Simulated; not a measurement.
# Calculated gradients around a point defect for Li2O with an Li vacancy

Defect: an Li vacancy, cell charge -1, 23 atoms; a supercell of Li2O (antifluorite type, Fm-3m) built from a measured structure from the Crystallography Open Database (COD), with all atoms left at the host's positions.

Space group F-43m (No. 216); a = 9.2200 Å.

```csv
site,Wyckoff,site symmetry,x,y,z
Li1,24g,2.mm,0.7500,0.0000,0.7500
Li7,4b,-43m,0.0000,0.5000,0.0000
Li8,4d,-43m,0.7500,0.7500,0.7500
Li9,24f,2.mm,0.0000,0.7500,0.0000
Li15,4c,-43m,0.2500,0.2500,0.2500
O16,16e,.3m,0.3750,0.1250,0.3750
O19,16e,.3m,0.8750,0.8750,0.6250
```

One atom of each set is listed; the run and its k-mesh use a cell of 23 atoms with edges of 6.52, 6.52, 6.52 Å.

The vacancy sits at fractional position (0.5000, 0.0000, 0.5000).

Method: Kohn–Sham DFT, PBE, plane waves and PAW, scalar-relativistic, 420 eV cutoff, Γ-centred 4×4×4 k-points, Fermi–Dirac smearing 0.01 eV, cell charge -1.

V_zz is the principal component of the electric field gradient with the largest magnitude, η = (V_xx − V_yy)/V_zz and C_Q = eQV_zz/h.

Moments used: Q(17O) = -25.58 mb; Q(7Li) = -40.10 mb.

Problem. List the sites by distance from the defect with their parameters.

Solution. The run is not spin-polarised.

```
site  atoms alike  distance (Å)  V_zz (10²¹ V/m²)     η  C_Q (MHz)
 O16            4          2.00             -2.05  0.00       1.27
 Li9            6          2.31             0.088  0.86     -0.085
 Li1            6          3.26             0.061  0.74     -0.059
 O19            4          3.82              0.58  0.00     -0.360
 Li8            1          3.99              0.00     –          0
Li15            1          3.99              0.00     –          0
 Li7            1          4.61              0.00     –          0
```

In the pure host every site is cubic and has no gradient, so all of these come from the defect and its images.

The defect repeats with the cell of 23 atoms, so it feels its images. Li1, O19, Li8, Li15 and Li7 lie about as near to a second image as to the first, so V_zz and η there (zeros too) aren't those beside a lone defect. A uniform background compensates the cell's charge. The cell keeps the host's lattice, and with the defect in it the PBE pressure is -8 GPa (in a charged cell this depends on the convention for the mean potential). The neighbours have not yet relaxed around the defect (largest force 1.2 eV/Å), and relaxing can change the values around it severalfold. Where η is near 1 the sign of V_zz means little.

The run behind this (23 atoms in its input) took 14 s of wall time on one thread of Arm Neoverse V1. The command was `dft run input.yaml --threads 1 --pin off --max-ram 2560MiB --backend cpu --events-out ev --progress --plain --runs-dir out`. The machine was shared, so the time is rough. The program was a development build.
